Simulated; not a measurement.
What does this script print? It uses the Python package of the program (0.2.0).

`deck.py`:
```python
from collections import Counter

import dft as az
import pandas as pd

settings = {
    "crystal": {
        "lattice": [[4.2898, 0.0, 0.0], [0.0, 4.2898, 0.0], [0.0, 0.0, 6.0667]],
        "atoms": [
            {"symbol": "Ag", "position": [0.5, 0.5, 0.0]},
            {"symbol": "Sb", "position": [0.0, 0.0, 0.5]},
            {"symbol": "Te", "position": [0.0, 0.0, 0.0]},
            {"symbol": "Te", "position": [0.5, 0.5, 0.5]},
        ],
        "symmetry": {"detect": False},
    },
    "kpoints": {"mp_grid": {"kspacing": 0.3}},
    "hamiltonian": {
        "xc": "r2scan",
        "hubbard": {
            "sites": [{"species": "Ag", "l": "d", "u_eff": 8.0}],
            "double_counting": "fll",
        },
    },
    "scf": {
        "occupations": {"method": "gaussian", "width": 0.15},
        "lower_state_search": "standard",
    },
    "output": {"forces": True},
}

planned = az.Session.from_dict(settings).plan(threads=1, pin="off")
result = planned.execute()
data = result.report

print("%-22s %14.5f eV" % ("F = E - TS", data["free_energy_ev"]))
print("%-22s %14.5f eV" % ("E", data["internal_energy_ev"]))
print("%-22s %14.5f eV" % ("Harris-Foulkes", data["harris_foulkes_ev"]))
print("%-22s %14.5f eV" % ("Fermi level", data["fermi_energy_ev"]))

table = pd.DataFrame(data["forces_ev_ang"], columns=["fx", "fy", "fz"])
table.insert(0, "atom", [site["symbol"] for site in data["lattice"]["sites"]])
print(table.round(4).to_string())

told = Counter((n["data"]["severity"], n["data"]["kind"]) for n in result.notices if n["event"] == "notice")
for (severity, kind), count in sorted(told.items()):
    print(f"{severity:8s} {kind} x{count}")
```

```console
$ python deck.py
DeckWarning: basis.ecutwfc = 500 eV, auto-derived from the records' recommended cutoffs: set by Ag (their level for a meta-GGA)
F = E - TS               -28092.52654 eV
E                        -28092.51315 eV
Harris-Foulkes           -28092.52654 eV
Fermi level                  10.23877 eV
  atom   fx   fy   fz
0   Ag  0.0 -0.0 -0.0
1   Sb  0.0  0.0  0.0
2   Te -0.0 -0.0 -0.0
3   Te -0.0  0.0 -0.0
audit    band_cg_iterations x1
audit    preconditioner_resolved x1
doubt    filled_band_counts_differ_across_k_points x1
```
(Warnings from the package without file and line.)

The settings weren't tested for convergence. U, its shell and the double counting are chosen to explore, and aren't derived for this compound. The zero of the levels is a convention of the potentials, so an absolute Fermi energy is no work function. A gap by band count of zero or less means overlapping bands, a metal. A Hubbard U without spin forces both spins into the same orbitals, which can open a gap or pick a state that a spin-polarised run wouldn't. The starting cell is as deposited in a crystallographic database; the results hold for this polymorph, which needn't be the stable one. Timing: 27 s on 1 thread of Intel(R) Xeon(R) 6975P-C (Granite Rapids) (shared host), peak memory 0.91 GiB.

(Lines on the test bed's own set-up are left out of the output.)
